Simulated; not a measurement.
# AgF: input, output and frames of a trajectory

Level of theory: DFT PBE+D3(BJ), scalar-relativistic, plane waves, PAW. Settings: plane waves to 420 eV, k-mesh 2×2×2 (shifted by 0.5, 0.5, 0.5 steps), Fermi–Dirac smearing 0.05 eV. The mesh is coarse. No spin polarisation.

16 atoms, starting at 1.00 times the perfect crystal's volume (space group Fm-3m, the cell as given, not relaxed at this level); Nosé–Hoover thermostat at 200 K, fixed cell; 57 steps of 4 fs. The run is short and not equilibrated. The time step is on the long side.

The run converged.

It took 2.5 min on 4 threads of Arm Neoverse V1, on a shared host, peak memory 0.87 GiB.

Command:
```bash
dft run input.yaml --threads 4 --pin off --max-ram 5120MiB --backend cpu --events-out ev --progress --plain --runs-dir out
```

Input:
```yaml
crystal:
  lattice:
    - [0.0, 4.92, -4.92]
    - [-4.92, 0.0, -4.92]
    - [-4.92, 4.92, 0.0]
  atoms:
    - { symbol: Ag, position: [0.5, 0.5, 0.0] }
    - { symbol: Ag, position: [0.0, 0.5, 0.0] }
    - { symbol: Ag, position: [0.5, 0.0, 0.0] }
    - { symbol: Ag, position: [0.0, 0.0, 0.0] }
    - { symbol: Ag, position: [0.5, 0.5, 0.5] }
    - { symbol: Ag, position: [0.0, 0.5, 0.5] }
    - { symbol: Ag, position: [0.5, 0.0, 0.5] }
    - { symbol: Ag, position: [0.0, 0.0, 0.5] }
    - { symbol: F, position: [0.75, 0.75, 0.25] }
    - { symbol: F, position: [0.25, 0.75, 0.25] }
    - { symbol: F, position: [0.75, 0.25, 0.25] }
    - { symbol: F, position: [0.25, 0.25, 0.25] }
    - { symbol: F, position: [0.75, 0.75, 0.75] }
    - { symbol: F, position: [0.25, 0.75, 0.75] }
    - { symbol: F, position: [0.75, 0.25, 0.75] }
    - { symbol: F, position: [0.25, 0.25, 0.75] }
basis:
  ecutwfc: 420
kpoints:
  mp_grid: { grid: [2, 2, 2], shift: [0.5, 0.5, 0.5] }
hamiltonian:
  xc: pbe
  dispersion: d3bj
scf:
  occupations: { method: fermi_dirac, width: 0.05 }
  lower_state_search: "off"
  convergence: { dr2_threshold: 1.0e-07 }
output:
  forces: true
  stress: true
md:
  timestep: 4.0
  n_steps: 57
  ensemble: nvt_nose_hoover
  temperature: 200.0
  initial_velocities: maxwell_boltzmann
  seed: 58814
```

Output (its end):
```
...
SCF converged after 9 iterations
Free energy (F): -67187.512952 eV
Harris-Foulkes:  -67187.512952 eV  (|F-HF|=1.60e-8)
Internal energy: -67187.489222 eV  (E = F + TS)
E sigma→0 (E₀):  -67187.501087 eV
Entropy (-TS):   -0.023730 eV (-1.483 meV/atom)
Fermi energy:    9.215742 eV
--- Per-component energies (eV) ---
  E_band       = -2715.541492
  E_kinetic    = 5868.985722
  E_local      = -24871.559028  (includes V_loc(G=0)·N_el)
  E_nonlocal   = 1262.572331
  E_hartree    = 10777.909445
  E_xc         = -2098.982701
  E_vxc        = -2671.917148  (∫ρ·V_xc dr)
  E_paw        = -32845.522654  (= ΣΔE_a)
  E_vpaw       = -3859.461940  (= ΣTr[D̂ρ^β])
  E_aug_tail   = 0.018793  (compensation charges beyond the density's cutoff)
  E_ewald      = -25276.984867
  E_disp       = -3.926262  (pairwise vdW)
  E_smearing   = -0.023730  (= −TS)
  E_closure    = 0.000000  (closes the sum)
  Σ components = -67187.512952   (vs F -67187.512952, Δ=0.00e0)
--- Forces (eV/Å), atoms counted from 1 ---
  atom   1  Ag    -0.16610083     0.27739333     0.05509307
  atom   2  Ag    -0.23707919     0.15235062    -0.10601940
  atom   3  Ag    -0.18404147     0.15255765     0.17180350
  atom   4  Ag     0.37927104    -0.20989864     0.25673154
  atom   5  Ag     0.02199507    -0.21924612    -0.02118478
  atom   6  Ag    -0.28344033     0.01852155    -0.01394784
  atom   7  Ag    -0.26928988    -0.10938863    -0.27678068
  atom   8  Ag     0.29106120     0.19426897    -0.07332958
  atom   9  F     -0.03945673    -0.19544336    -0.02241155
  atom  10  F     -0.01098267    -0.04436309    -0.30974345
  atom  11  F      0.51587109    -0.09587327    -0.12196227
  atom  12  F      0.48870878    -0.09586220     0.03803314
  atom  13  F     -0.09364244    -0.05009952     0.05321925
  atom  14  F      0.03164870     0.00259854    -0.01557584
  atom  15  F     -0.33827877     0.10773138    -0.05081829
  atom  16  F     -0.10628769     0.11480140     0.43694794
  max |Σ_I F_I| component: 5.48e-5 eV/Å
--- Stress (GPa, compression-positive) ---
        0.802299       0.546132      -0.176998
        0.546132      -1.054559      -0.138097
       -0.176998      -0.138097      -0.843254
  P = ⅓ Tr σ = -0.3652 GPa (-3.652 kbar)
--- MD trajectory: 57 steps, t = 0.0 → 228.0 fs ---
  final state: T = 191.2 K   F+E_penalty+E_count = -67187.51295191 eV   E_kin = 0.370631 eV
  conserved energy: peak-to-peak 1.218e-3 eV (7.612e-5 eV/atom) over 228.0 fs
```

Frames along the run (Å, eV/Å; dE is the potential energy from the first frame):

```xyz
16
Lattice="0.000 4.920 -4.920 -4.920 0.000 -4.920 -4.920 4.920 0.000" Properties=species:S:1:pos:R:3:forces:R:3 pbc="T T T" time_fs=0.00 dE_eV=0.0000 T_K=200
Ag   -2.460    2.460   -4.920    0.000    0.000    0.000
Ag   -2.460    0.000   -2.460    0.000    0.000    0.000
Ag    0.000    2.460   -2.460    0.000    0.000    0.000
Ag    0.000    0.000    0.000    0.000    0.000    0.000
Ag   -4.920    4.920   -4.920    0.000    0.000    0.000
Ag   -4.920    2.460   -2.460    0.000    0.000    0.000
Ag   -2.460    4.920   -2.460    0.000    0.000    0.000
Ag   -2.460    2.460    0.000    0.000    0.000    0.000
F    -4.920    4.920   -7.380    0.000    0.000    0.000
F    -4.920    2.460   -4.920    0.000    0.000    0.000
F    -2.460    4.920   -4.920    0.000    0.000    0.000
F    -2.460    2.460   -2.460    0.000    0.000    0.000
F    -7.380    7.380   -7.380    0.000    0.000    0.000
F    -7.380    4.920   -4.920    0.000    0.000    0.000
F    -4.920    7.380   -4.920    0.000    0.000    0.000
F    -4.920    4.920   -2.460    0.000    0.000    0.000
16
Lattice="0.000 4.920 -4.920 -4.920 0.000 -4.920 -4.920 4.920 0.000" Properties=species:S:1:pos:R:3:forces:R:3 pbc="T T T" time_fs=16.00 dE_eV=0.0641 T_K=167
Ag   -2.457    2.470   -4.898   -0.160   -0.108   -0.022
Ag   -2.464    0.005   -2.425   -0.054   -0.145   -0.156
Ag   -0.013    2.445   -2.464    0.302    0.109   -0.002
Ag   -0.008    0.013    0.003    0.001    0.036   -0.055
Ag   -4.960    4.915   -4.960    0.055    0.189    0.106
Ag   -4.901    2.460   -2.492    0.063    0.114    0.168
Ag   -2.435    4.925   -2.438   -0.172   -0.032   -0.079
Ag   -2.426    2.438   -0.013   -0.248   -0.015    0.141
F    -4.937    4.933   -7.424    0.042   -0.022    0.059
F    -4.920    2.525   -4.896    0.141   -0.004   -0.009
F    -2.438    4.905   -4.939   -0.115    0.106    0.185
F    -2.370    2.407   -2.439   -0.250    0.156   -0.010
F    -7.381    7.390   -7.357   -0.058   -0.004   -0.092
F    -7.449    4.883   -4.915    0.066   -0.007    0.044
F    -5.006    7.399   -4.919    0.229   -0.186   -0.155
F    -4.942    4.966   -2.428    0.158   -0.188   -0.123
16
Lattice="0.000 4.920 -4.920 -4.920 0.000 -4.920 -4.920 4.920 0.000" Properties=species:S:1:pos:R:3:forces:R:3 pbc="T T T" time_fs=36.00 dE_eV=0.1751 T_K=112
Ag   -2.459    2.479   -4.871   -0.265   -0.186   -0.068
Ag   -2.472    0.007   -2.387   -0.063   -0.262   -0.270
Ag   -0.019    2.429   -2.470    0.571    0.197   -0.035
Ag   -0.018    0.030    0.005   -0.067    0.027   -0.150
Ag   -5.009    4.915   -5.007    0.067    0.390    0.176
Ag   -4.876    2.464   -2.526    0.033    0.173    0.347
Ag   -2.409    4.930   -2.412   -0.291   -0.025   -0.081
Ag   -2.392    2.411   -0.025   -0.362    0.005    0.273
F    -4.951    4.945   -7.467    0.092   -0.048    0.100
F    -4.894    2.604   -4.868    0.214   -0.073   -0.086
F    -2.431    4.906   -4.928   -0.153    0.145    0.285
F    -2.304    2.370   -2.414   -0.424    0.244   -0.041
F    -7.393    7.402   -7.345   -0.090   -0.006   -0.137
F    -7.522    4.835   -4.901    0.155   -0.010    0.077
F    -5.072    7.390   -4.946    0.368   -0.261   -0.219
F    -4.942    4.987   -2.411    0.215   -0.310   -0.173
16
Lattice="0.000 4.920 -4.920 -4.920 0.000 -4.920 -4.920 4.920 0.000" Properties=species:S:1:pos:R:3:forces:R:3 pbc="T T T" time_fs=52.00 dE_eV=0.1501 T_K=129
Ag   -2.466    2.482   -4.851   -0.097   -0.187   -0.134
Ag   -2.479    0.002   -2.363    0.024   -0.241   -0.227
Ag   -0.011    2.422   -2.476    0.464    0.138   -0.077
Ag   -0.027    0.044    0.002   -0.152   -0.013   -0.234
Ag   -5.047    4.925   -5.041    0.059    0.440    0.215
Ag   -4.855    2.471   -2.545   -0.063    0.140    0.401
Ag   -2.395    4.934   -2.393   -0.295    0.005   -0.013
Ag   -2.373    2.389   -0.027   -0.307    0.061    0.321
F    -4.949    4.948   -7.489    0.105   -0.068    0.070
F    -4.844    2.659   -4.858    0.128   -0.131   -0.168
F    -2.447    4.928   -4.879   -0.109    0.073    0.203
F    -2.309    2.374   -2.400   -0.279    0.192   -0.070
F    -7.416    7.411   -7.355   -0.061   -0.002   -0.096
F    -7.560    4.795   -4.879    0.182   -0.005    0.080
F    -5.074    7.345   -4.999    0.271   -0.184   -0.144
F    -4.911    4.962   -2.422    0.131   -0.219   -0.127
16
Lattice="0.000 4.920 -4.920 -4.920 0.000 -4.920 -4.920 4.920 0.000" Properties=species:S:1:pos:R:3:forces:R:3 pbc="T T T" time_fs=72.00 dE_eV=0.1154 T_K=158
Ag   -2.478    2.480   -4.831    0.344   -0.169   -0.231
Ag   -2.487   -0.012   -2.338    0.180   -0.093   -0.076
Ag    0.015    2.416   -2.485    0.072   -0.019   -0.122
Ag   -0.045    0.062   -0.009   -0.200   -0.056   -0.312
Ag   -5.094    4.951   -5.077    0.076    0.206    0.281
Ag   -4.831    2.485   -2.557   -0.244    0.000    0.248
Ag   -2.386    4.939   -2.369   -0.182    0.059    0.145
Ag   -2.359    2.363   -0.020   -0.155    0.146    0.267
F    -4.927    4.939   -7.506    0.075   -0.074   -0.048
F    -4.759    2.705   -4.875   -0.149   -0.106   -0.204
F    -2.486    4.966   -4.783   -0.016   -0.084   -0.033
F    -2.361    2.412   -2.395    0.111    0.027   -0.067
F    -7.454    7.422   -7.383    0.044   -0.006    0.019
F    -7.577    4.743   -4.835    0.104    0.011    0.055
F    -5.030    7.258   -5.091    0.007    0.096    0.077
F    -4.850    4.894   -2.457   -0.068    0.061    0.002
16
Lattice="0.000 4.920 -4.920 -4.920 0.000 -4.920 -4.920 4.920 0.000" Properties=species:S:1:pos:R:3:forces:R:3 pbc="T T T" time_fs=88.00 dE_eV=0.1932 T_K=130
Ag   -2.480    2.473   -4.819    0.601   -0.166   -0.271
Ag   -2.490   -0.026   -2.320    0.275    0.051    0.043
Ag    0.038    2.411   -2.497   -0.211   -0.109   -0.151
Ag   -0.064    0.076   -0.026   -0.171   -0.062   -0.333
Ag   -5.131    4.979   -5.100    0.111   -0.155    0.319
Ag   -4.816    2.496   -2.560   -0.357   -0.154   -0.024
Ag   -2.384    4.944   -2.346   -0.041    0.104    0.290
Ag   -2.351    2.344   -0.008   -0.051    0.167    0.150
F    -4.898    4.921   -7.525    0.016   -0.036   -0.130
F    -4.709    2.728   -4.920   -0.373   -0.039   -0.144
F    -2.522    4.987   -4.705    0.038   -0.176   -0.216
F    -2.392    2.449   -2.400    0.340   -0.096   -0.026
F    -7.480    7.430   -7.405    0.169   -0.035    0.121
F    -7.574    4.701   -4.791   -0.007    0.032    0.007
F    -4.989    7.198   -5.157   -0.121    0.409    0.267
F    -4.807    4.842   -2.487   -0.219    0.266    0.099
16
Lattice="0.000 4.920 -4.920 -4.920 0.000 -4.920 -4.920 4.920 0.000" Properties=species:S:1:pos:R:3:forces:R:3 pbc="T T T" time_fs=104.00 dE_eV=0.2316 T_K=122
Ag   -2.468    2.463   -4.813    0.526   -0.147   -0.262
Ag   -2.486   -0.039   -2.301    0.304    0.168    0.125
Ag    0.058    2.403   -2.512   -0.345   -0.137   -0.191
Ag   -0.089    0.089   -0.051   -0.112   -0.049   -0.319
Ag   -5.167    5.004   -5.116    0.150   -0.330    0.289
Ag   -4.809    2.505   -2.564   -0.336   -0.258   -0.263
Ag   -2.383    4.952   -2.314    0.061    0.120    0.357
Ag   -2.344    2.329    0.009   -0.012    0.109    0.039
F    -4.865    4.897   -7.562   -0.062    0.040   -0.119
F    -4.702    2.746   -4.984   -0.352   -0.015   -0.004
F    -2.555    4.986   -4.651    0.041   -0.195   -0.293
F    -2.382    2.477   -2.409    0.354   -0.150    0.003
F    -7.486    7.434   -7.412    0.268   -0.084    0.205
F    -7.572    4.661   -4.744   -0.074    0.065   -0.060
F    -4.961    7.187   -5.193   -0.124    0.539    0.356
F    -4.791    4.823   -2.506   -0.286    0.323    0.137
16
Lattice="0.000 4.920 -4.920 -4.920 0.000 -4.920 -4.920 4.920 0.000" Properties=species:S:1:pos:R:3:forces:R:3 pbc="T T T" time_fs=124.00 dE_eV=0.1177 T_K=201
Ag   -2.437    2.444   -4.814    0.122   -0.108   -0.210
Ag   -2.472   -0.052   -2.270    0.197    0.236    0.141
Ag    0.074    2.389   -2.538   -0.175   -0.046   -0.246
Ag   -0.125    0.105   -0.095   -0.022   -0.018   -0.239
Ag   -5.209    5.029   -5.129    0.226   -0.060    0.184
Ag   -4.810    2.508   -2.578   -0.139   -0.255   -0.312
Ag   -2.380    4.967   -2.262    0.053    0.048    0.226
Ag   -2.336    2.312    0.033   -0.059   -0.037   -0.022
F    -4.835    4.875   -7.630   -0.135    0.139    0.015
F    -4.754    2.767   -5.068   -0.062   -0.049    0.212
F    -2.593    4.950   -4.632   -0.033   -0.117   -0.176
F    -2.309    2.486   -2.421    0.062   -0.099    0.006
F    -7.443    7.422   -7.383    0.237   -0.127    0.234
F    -7.582    4.622   -4.694   -0.042    0.108   -0.123
F    -4.946    7.268   -5.176   -0.031    0.258    0.229
F    -4.820    4.853   -2.507   -0.199    0.126    0.083
16
Lattice="0.000 4.920 -4.920 -4.920 0.000 -4.920 -4.920 4.920 0.000" Properties=species:S:1:pos:R:3:forces:R:3 pbc="T T T" time_fs=140.00 dE_eV=0.0670 T_K=247
Ag   -2.406    2.425   -4.820   -0.148   -0.104   -0.120
Ag   -2.454   -0.056   -2.241   -0.014    0.221    0.070
Ag    0.083    2.375   -2.567    0.167    0.139   -0.228
Ag   -0.156    0.117   -0.139    0.054    0.023   -0.083
Ag   -5.239    5.047   -5.134    0.305    0.185    0.142
Ag   -4.816    2.504   -2.597    0.035   -0.199   -0.193
Ag   -2.375    4.981   -2.211   -0.026   -0.093    0.015
Ag   -2.331    2.297    0.052   -0.135   -0.135   -0.022
F    -4.828    4.876   -7.688   -0.138    0.175    0.127
F    -4.811    2.777   -5.110    0.110   -0.065    0.280
F    -2.630    4.902   -4.643   -0.121   -0.002    0.001
F    -2.234    2.479   -2.430   -0.280   -0.003    0.010
F    -7.372    7.394   -7.324    0.102   -0.087    0.154
F    -7.597    4.604   -4.669    0.036    0.107   -0.111
F    -4.938    7.378   -5.126    0.089   -0.033   -0.004
F    -4.876    4.900   -2.495   -0.036   -0.131   -0.038
16
Lattice="0.000 4.920 -4.920 -4.920 0.000 -4.920 -4.920 4.920 0.000" Properties=species:S:1:pos:R:3:forces:R:3 pbc="T T T" time_fs=156.00 dE_eV=0.1160 T_K=235
Ag   -2.377    2.403   -4.829   -0.279   -0.104    0.049
Ag   -2.436   -0.056   -2.210   -0.278    0.172   -0.034
Ag    0.096    2.364   -2.602    0.417    0.327   -0.124
Ag   -0.187    0.131   -0.186    0.120    0.078    0.155
Ag   -5.263    5.070   -5.137    0.395    0.256    0.155
Ag   -4.820    2.495   -2.622    0.192   -0.146   -0.074
Ag   -2.372    4.993   -2.158   -0.123   -0.279   -0.202
Ag   -2.328    2.279    0.072   -0.197   -0.172   -0.015
F    -4.839    4.899   -7.731   -0.101    0.147    0.172
F    -4.858    2.780   -5.118    0.163   -0.062    0.194
F    -2.683    4.852   -4.655   -0.173    0.116    0.133
F    -2.192    2.471   -2.438   -0.503    0.079    0.012
F    -7.285    7.355   -7.244   -0.053    0.044   -0.007
F    -7.607    4.600   -4.656    0.095    0.062   -0.036
F    -4.918    7.488   -5.075    0.188   -0.224   -0.187
F    -4.938    4.932   -2.488    0.136   -0.293   -0.191
16
Lattice="0.000 4.920 -4.920 -4.920 0.000 -4.920 -4.920 4.920 0.000" Properties=species:S:1:pos:R:3:forces:R:3 pbc="T T T" time_fs=176.00 dE_eV=0.1787 T_K=211
Ag   -2.349    2.371   -4.839   -0.275   -0.018    0.344
Ag   -2.423   -0.050   -2.170   -0.508    0.132   -0.105
Ag    0.125    2.361   -2.651    0.309    0.382    0.053
Ag   -0.223    0.151   -0.241    0.169    0.115    0.386
Ag   -5.281    5.107   -5.134    0.493    0.166    0.202
Ag   -4.819    2.478   -2.656    0.349   -0.076    0.019
Ag   -2.371    4.998   -2.097   -0.251   -0.481   -0.430
Ag   -2.331    2.250    0.097   -0.195   -0.146   -0.031
F    -4.870    4.954   -7.756   -0.039    0.008    0.137
F    -4.888    2.771   -5.097    0.110   -0.069   -0.074
F    -2.781    4.809   -4.647   -0.114    0.201    0.152
F    -2.227    2.475   -2.447   -0.351    0.096   -0.031
F    -7.186    7.315   -7.145   -0.232    0.228   -0.213
F    -7.604    4.604   -4.645    0.099   -0.009    0.099
F    -4.860    7.589   -5.042    0.181   -0.308   -0.227
F    -4.992    4.921   -2.516    0.255   -0.222   -0.281
16
Lattice="0.000 4.920 -4.920 -4.920 0.000 -4.920 -4.920 4.920 0.000" Properties=species:S:1:pos:R:3:forces:R:3 pbc="T T T" time_fs=192.00 dE_eV=0.1871 T_K=211
Ag   -2.334    2.345   -4.838   -0.231    0.114    0.494
Ag   -2.424   -0.042   -2.141   -0.499    0.134   -0.101
Ag    0.157    2.368   -2.689    0.082    0.307    0.169
Ag   -0.248    0.170   -0.276    0.209    0.065    0.386
Ag   -5.282    5.141   -5.128    0.483    0.037    0.206
Ag   -4.810    2.463   -2.683    0.341   -0.006    0.071
Ag   -2.377    4.991   -2.058   -0.326   -0.496   -0.517
Ag   -2.338    2.222    0.116   -0.105   -0.087   -0.060
F    -4.902    5.000   -7.756   -0.007   -0.149    0.082
F    -4.896    2.754   -5.088    0.032   -0.099   -0.312
F    -2.877    4.803   -4.618    0.052    0.194    0.063
F    -2.308    2.491   -2.458   -0.032    0.040   -0.073
F    -7.138    7.314   -7.094   -0.321    0.264   -0.277
F    -7.586    4.607   -4.624    0.065   -0.034    0.169
F    -4.786    7.627   -5.049    0.063   -0.238   -0.158
F    -5.000    4.880   -2.576    0.194   -0.045   -0.141
16
Lattice="0.000 4.920 -4.920 -4.920 0.000 -4.920 -4.920 4.920 0.000" Properties=species:S:1:pos:R:3:forces:R:3 pbc="T T T" time_fs=212.00 dE_eV=0.2035 T_K=205
Ag   -2.322    2.317   -4.822   -0.187    0.242    0.357
Ag   -2.442   -0.027   -2.107   -0.342    0.145   -0.095
Ag    0.199    2.387   -2.732   -0.100    0.203    0.230
Ag   -0.272    0.196   -0.308    0.300   -0.082    0.286
Ag   -5.270    5.185   -5.113    0.262   -0.120    0.102
Ag   -4.789    2.444   -2.715    0.040    0.048    0.066
Ag   -2.395    4.966   -2.026   -0.330   -0.306   -0.436
Ag   -2.351    2.185    0.138    0.111    0.033   -0.085
F    -4.944    5.031   -7.742   -0.011   -0.248    0.011
F    -4.901    2.714   -5.135   -0.024   -0.116   -0.434
F    -2.984    4.828   -4.573    0.361    0.074   -0.074
F    -2.411    2.518   -2.485    0.325   -0.051   -0.048
F    -7.133    7.357   -7.077   -0.258    0.128   -0.149
F    -7.553    4.606   -4.567    0.032   -0.013    0.121
F    -4.685    7.634   -5.085   -0.175   -0.035   -0.081
F    -4.979    4.821   -2.672   -0.004    0.098    0.229
16
Lattice="0.000 4.920 -4.920 -4.920 0.000 -4.920 -4.920 4.920 0.000" Properties=species:S:1:pos:R:3:forces:R:3 pbc="T T T" time_fs=228.00 dE_eV=0.2332 T_K=191
Ag   -2.317    2.299   -4.800   -0.166    0.277    0.055
Ag   -2.465   -0.011   -2.082   -0.237    0.152   -0.106
Ag    0.231    2.407   -2.760   -0.184    0.153    0.172
Ag   -0.283    0.215   -0.326    0.379   -0.210    0.257
Ag   -5.253    5.218   -5.098    0.022   -0.219   -0.021
Ag   -4.770    2.430   -2.740   -0.283    0.019   -0.014
Ag   -2.417    4.938   -2.011   -0.269   -0.109   -0.277
Ag   -2.358    2.156    0.154    0.291    0.194   -0.073
F    -4.980    5.021   -7.727   -0.039   -0.195   -0.022
F    -4.907    2.666   -5.234   -0.011   -0.044   -0.310
F    -3.021    4.860   -4.546    0.516   -0.096   -0.122
F    -2.450    2.533   -2.514    0.489   -0.096    0.038
F    -7.168    7.412   -7.086   -0.094   -0.050    0.053
F    -7.522    4.602   -4.503    0.032    0.003   -0.016
F    -4.627    7.633   -5.127   -0.338    0.108   -0.051
F    -4.960    4.786   -2.721   -0.106    0.115    0.437
```